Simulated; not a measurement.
Structure: an 8-atom cell of NiSi3P4 (I-42m) from a materials database, at its r2SCAN minimum. The symmetry is I-42m (No. 121, tetragonal); conventional cell a = 5.170 Å, c = 10.368 Å, 17.32 Å³ an atom. Around Si lie 4 P at 2.28 Å; around Si lie 4 P at 2.26 Å; around Ni lie 4 P at 2.15 Å; around P lie 1 Ni at 2.15 Å and 3 Si at 2.26–2.28 Å.

```
Si Ni P
1.0
    -2.58478    2.58478    5.18403
     2.58478   -2.58478    5.18403
     2.58478    2.58478   -5.18403
Si Ni P
3 1 4
Direct
  0.25000 0.75000 0.50000
  0.50000 0.50000 0.00000
  0.75000 0.25000 0.50000
  0.00000 0.00000 0.00000
  0.64024 0.64024 0.51760
  0.12264 0.12264 0.48240
  0.87736 0.35976 0.00000
  0.35976 0.87736 0.00000
```

3 runs of the program on this cell differ in the functional (and in the settings that go with it). Levels are in eV from each run's valence top; v1 is the last filled band, c1 the first empty one.

Run A, mean stress -2.1 GPa (compression positive):
```
point     v4     v3     v2     v1    c1    c2
    Γ  -2.15  -0.29   0.00   0.00  1.72  2.13
    X  -1.96  -0.92  -0.43  -0.42  2.11  2.86
    P  -1.95  -1.63  -0.51  -0.51  2.77  2.77
```

Run B, mean stress -2.7 GPa (compression positive):
```
point     v4     v3     v2     v1    c1    c2
    Γ  -1.69  -0.42   0.00   0.00  0.48  0.66
    X  -1.58  -0.77  -0.41  -0.33  0.65  1.32
    P  -1.57  -1.43  -0.44  -0.44  1.23  1.23
```

Run C, mean stress 0.0 GPa (compression positive):
```
point     v4     v3     v2     v1    c1    c2
    Γ  -1.66  -0.41   0.00   0.00  0.63  0.91
    X  -1.60  -0.78  -0.40  -0.32  0.92  1.55
    P  -1.58  -1.38  -0.43  -0.43  1.48  1.48
```

Problem. Match the runs to LDA, r2SCAN, r2SCAN0.

Solution. A is r2SCAN0, B is LDA, C is r2SCAN. In order of the gap: LDA 0.27, r2SCAN 0.44, r2SCAN0 1.64 eV. The stress vanishes for r2SCAN, which relaxed the cell.

(Simulation; spin polarisation is off.)

The stress of a hybrid is loosely converged in these runs.

The meshes of the hybrids are coarse, so their gaps aren't converged to the digits shown.

Timing: 6 timed runs behind this (inputs of 8 atoms) took 19 s to 7.1 min of wall time each (median 82 s), on 4 threads of Intel Xeon at 2.5 GHz (Skylake/Cascade Lake). Among them: LDA single point, 19 s; r2SCAN single point, 63 s; r2SCAN relaxation, 2.2 min; r2SCAN0 single point, 7.1 min. Launch command: `dft run input.yaml --threads 4 --pin off --max-ram 7372MiB --backend cpu --events-out ev --progress --plain --runs-dir out`. The times give a sense of scale, and aren't a controlled comparison. The hosts were shared, and the program was a development build.
